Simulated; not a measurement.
# Generalised stacking fault in BN

Level of theory: DFT PBEsol, scalar-relativistic, plane waves, PAW. Cutoff 420 eV, Γ-centred 10×10×2 k-points, Gaussian smearing of 0.05 eV. No spin polarisation. Energies are free energies at this smearing, counted from the undisturbed cell; pressure is positive in compression.

Reference structure (relaxed at this level; this wurtzite form isn't the usual structure):

```yaml
crystal:
  lattice:
    - [-2.54101, 0.00000, 0.00000]
    - [-1.27051, -2.20058, 0.00000]
    - [0.00000, 0.00000, 12.60989]
  atoms:
    - { symbol: B, position: [0.66667, 0.66667, 0.06244] }
    - { symbol: B, position: [0.66667, 0.66667, 0.39578] }
    - { symbol: B, position: [0.66667, 0.66667, 0.72911] }
    - { symbol: B, position: [0.33333, 0.33333, 0.89578] }
    - { symbol: B, position: [0.33333, 0.33333, 0.22911] }
    - { symbol: B, position: [0.33333, 0.33333, 0.56244] }
    - { symbol: N, position: [0.66667, 0.66667, 0.93762] }
    - { symbol: N, position: [0.66667, 0.66667, 0.27096] }
    - { symbol: N, position: [0.66667, 0.66667, 0.60429] }
    - { symbol: N, position: [0.33333, 0.33333, 0.77096] }
    - { symbol: N, position: [0.33333, 0.33333, 0.10429] }
    - { symbol: N, position: [0.33333, 0.33333, 0.43762] }
```

The cut lies on the cell's a–b face, a (0 0 1) plane (indices in the standard cell, whose axes needn't be the Cartesian ones shown) of area 5.59 Å², between layers 1.57 Å apart. Vector c is tilted by f times 1·a + 0·b (length 2.541 Å) with the atoms' Cartesian places fixed: one unrelaxed fault a cell.

| f | γ (mJ/m²) | shear traction, the slope of γ along the slip (GPa) | gap on the mesh (eV) |
| --- | --- | --- | --- |
| 0.0000 | 0 | 0.0 | 5.16 |
| 0.1000 | 530 | 41.5 | 5.05 |
| 0.2000 | 2073 | 78.4 | 4.83 |
| 0.3000 | 4370 | 97.8 | 3.76 |
| 0.4000 | 6709 | 77.5 | 2.82 |
| 0.5000 | 7798 | 0.0 | 2.61 |

By symmetry 0.6000 repeats 0.4000, 0.8000 repeats 0.2000, 0.7000 repeats 0.3000, 0.9000 repeats 0.1000 in energy, with the opposite slope along the path.

Cost: 6 runs of about 0.89 core-minutes in all, on Intel Xeon 6975P-C (Granite Rapids) (shared hosts).